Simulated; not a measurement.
**ZnF2 with sulfur replacing F — gradients around a point defect**

Defect: sulfur replacing F, cell charge -1, 24 atoms; a supercell of ZnF2 (space group Pbcn) built from a Materials Project structure (computed, not necessarily an observed phase), with all atoms left at the host's positions.

```
Zn S F
1.0
     0.00000    5.65624    5.14289
     4.68135    0.00000    5.14289
     4.68135    5.65624    0.00000
Zn S F
8 1 15
Cartesian
  2.3407 3.7480 3.8572
  7.0220 9.4042 9.0001
  4.6813 4.7364 6.4286
  4.6813 4.7364 1.2857
  2.3407 1.9083 1.2857
  7.0220 7.5645 6.4286
  4.6813 6.5761 3.8572
  4.6813 6.5761 9.0001
  3.4243 9.1149 5.5573
  3.4243 3.4586 5.5573
  1.0836 5.0257 4.7284
  5.7650 5.0257 4.7284
  3.5977 5.0257 2.9859
  3.5977 5.0257 8.1288
  1.2570 3.4586 2.1570
  5.9384 9.1149 7.2999
  3.4243 2.1976 2.9859
  8.1057 7.8539 8.1288
  5.7650 6.2867 2.1570
  5.7650 6.2867 7.2999
  3.5977 6.2867 5.5573
  8.2791 6.2867 5.5573
  5.9384 7.8539 4.7284
  5.9384 2.1976 4.7284
```

Sites (sets of like atoms) are named by element and the number of their first atom in this list.

The defect sits at fractional position (0.9803, 0.1003, 0.6312).

Level of theory: DFT, PBE, plane waves and PAW, scalar-relativistic, 420 eV cutoff, Γ-centred 3×3×3 k-points, Fermi–Dirac smearing 0.01 eV, cell charge -1.

C_Q = eQV_zz/h, which is 24.18 MHz for Q = 1 b and V_zz = 10²¹ V/m²; η = (V_xx − V_yy)/V_zz.

Moments used: Q(33S) = -69.40 mb; Q(67Zn) = 122.0 mb. A dash for C_Q marks nuclei without such a moment.

The last gradient column comes from a run on the pure host: its own cell of 12 atoms at the same lattice, PBE, 6×5×5 k-points, atoms as given. Small differences can come from the two k-meshes. Its pressure is 6 GPa.

Task: What gradients do the nuclei at and around the defect feel?

Result: The run is not spin-polarised.

```
site  atoms alike  distance (Å)  V_zz (10²¹ V/m²)     η  C_Q (MHz)  V_zz (η) in the pure host
   S            1          0.00             -8.56  0.32       14.4             F -8.70 (0.60)
 Zn4            1          1.99             -7.84  0.11      -23.1               -0.96 (0.18)
 Zn2            1          2.04             -7.44  0.31      -22.0               -0.96 (0.18)
 Zn5            1          2.08             -6.78  0.21      -20.0               -0.96 (0.18)
 F24            1          2.64             -7.46  0.40          –               -8.70 (0.60)
 F15            1          2.78             -9.48  0.68          –               -8.70 (0.60)
 F21            1          2.83             -8.42  0.54          –               -8.70 (0.60)
 F22            1          2.83             -8.30  0.83          –               -8.70 (0.60)
 F17            1          2.86             -8.16  0.63          –               -8.70 (0.60)
 Zn6            1          4.01             -1.03  0.64      -3.04               -0.96 (0.18)
 F10            1          4.68             -8.50  0.60          –               -8.70 (0.60)
```

The nearest sites are listed, then the nearest (where missing) and the farthest of each element: 11 of 24 sites, with |V_zz| up to 9.42 on the others.

Against the pure host, among the host's own atoms, the gradient tensor moves most on Zn2 at 2.04 Å, by 7.69 along its most changed direction (V_zz from -0.96 to -7.44, now along another axis); on F10, the farthest listed (4.68 Å), it moves by 0.23. On Zn4, Zn2 and Zn5 the largest value lies along another axis than in the host, so the two V_zz can't be compared directly.

The impurity has 3 Zn at 1.99–2.08 Å; also 1 Zn at 3.30 Å.

The defect repeats with the cell of 24 atoms, so it feels its images. Zn6 and F10 lie about as near to a second image as to the first, so V_zz and η there (zeros too) aren't those beside a lone defect. A uniform background compensates the cell's charge. The cell keeps the host's lattice, and with the defect in it the PBE pressure is 15 GPa (in a charged cell this depends on the convention for the mean potential). The neighbours have not yet relaxed around the defect (largest force 2.6 eV/Å), and relaxing can change the values around it severalfold.

Of two timed runs behind this (inputs of 12 to 24 atoms), the shorter needed 30 s of wall time and the longer 2 min, on one thread of Arm Neoverse V1. Launch command: `dft run input.yaml --threads 1 --pin off --max-ram 3072MiB --backend cpu --events-out ev --progress --plain --runs-dir out`. The machines were shared, and the program was a development build.
